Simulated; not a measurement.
NbAgO3: do energies and stresses tell the same story?

Level of theory: DFT r2SCAN, scalar-relativistic, plane waves, PAW.

Cutoff 500 eV; k points 8×8×8 on the computed 5-atom cell (Γ-centred); Gaussian smearing, width 0.02 eV; no spin polarisation.

Relaxed cell: Pm-3m, a = 3.961 Å, b = 3.961 Å, c = 3.961 Å, α = 90.00°, β = 90.00°, γ = 90.00°, 5 atoms in the primitive cell. Whether it is the stable form of this composition wasn't checked.

Energies at zero smearing and pressures from the stress tensor, at volumes with shape and atoms relaxed:
```tsv
V (Å³/atom)	E − E(first) (meV/atom)	P (GPa)
11.683	0.00	15.14
12.056	-25.47	6.97
12.429	-33.41	0.04
12.802	-26.47	-5.85
13.175	-6.90	-10.84
```

Q: Check P = −dE/dV between neighbouring volumes, and get the bulk modulus from the pressures alone.

A: With 1 eV/Å³ = 160.2 GPa:
```
middle V (Å³/atom)  −ΔE/ΔV (GPa) mean P (GPa)
            11.870        10.946        11.057
            12.242         3.410         3.506
            12.615        -2.980        -2.903
            12.988        -8.409        -8.340
```

The two differ by 0.11 GPa at most. The mean of two end pressures misses the average over a step by about ΔV² P″/12, up to 0.11 GPa here; with that taken off 0.00 GPa remains. Around V = 12.429 Å³/atom, the two neighbours give B = −V ΔP/ΔV = 12.429 × 12.82 / 0.746 = 213.6 GPa, against B0 = 212.4 GPa from the Birch–Murnaghan fit of the energies.

Symmetry holds off the tilts and polar distortions that many cubic perovskites undergo.

Cost: 6 runs of about 2.3 core-minutes in all, on AMD EPYC 7R43 (Zen 3) (shared hosts).